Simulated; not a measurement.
# Coordination and ¹⁷O quadrupole coupling in TaBiO₄

Cell: a computed structure from the Materials Project (it need not be an observed phase), atoms as given.

Space group Pnna (No. 52); a = 5.6624, b = 11.7926, c = 4.9798 Å.

```csv
site,Wyckoff,site symmetry,x,y,z
Ta,4d,2..,0.8660,0.2500,0.7500
Bi,4c,..2,0.7500,0.5000,0.2238
O9,8e,1,0.0836,0.5978,0.0872
O17,8e,1,0.1450,0.3052,0.5066
```

One atom of each set is listed.

Method: Kohn–Sham DFT, PBE, plane waves and PAW, scalar-relativistic, 420 eV cutoff, Γ-centred 4×2×5 k-points, Fermi–Dirac smearing 0.02 eV.

Q(¹⁷O) = -25.58 mb.

Problem. Rank these O sites by |C_Q|, smallest first.
A. O9: 1 Ta at 1.99 Å, 2 Bi at 2.15–2.32 Å
B. O17: 2 Ta at 1.90–2.09 Å, angle 141°; also 1 Bi at 2.73 Å

Solution. B (0.864 MHz, η = 0.88), A (3.37 MHz, η = 0.94).

Like point charges on the first shell alone (each adding as 1/d³) would put O17 above O9: the kind of neighbour, the covalent part of each bond and the atoms beyond the first shell count as well.

At this cell the principal stresses reach 5 GPa in size with PBE, which can matter for small gradients. Without spin–orbit coupling the gradients at and beside Bi and Ta can be off by some per cent, at some sites by more.

Time and hardware: the run behind this (24 atoms in its input) took 67 s on one thread of Arm Neoverse V2. The command was `dft run input.yaml --threads 1 --pin off --max-ram 2560MiB --backend cpu --events-out ev --progress --plain --runs-dir out`. The host was shared, so the time is rough. The program was a development build.
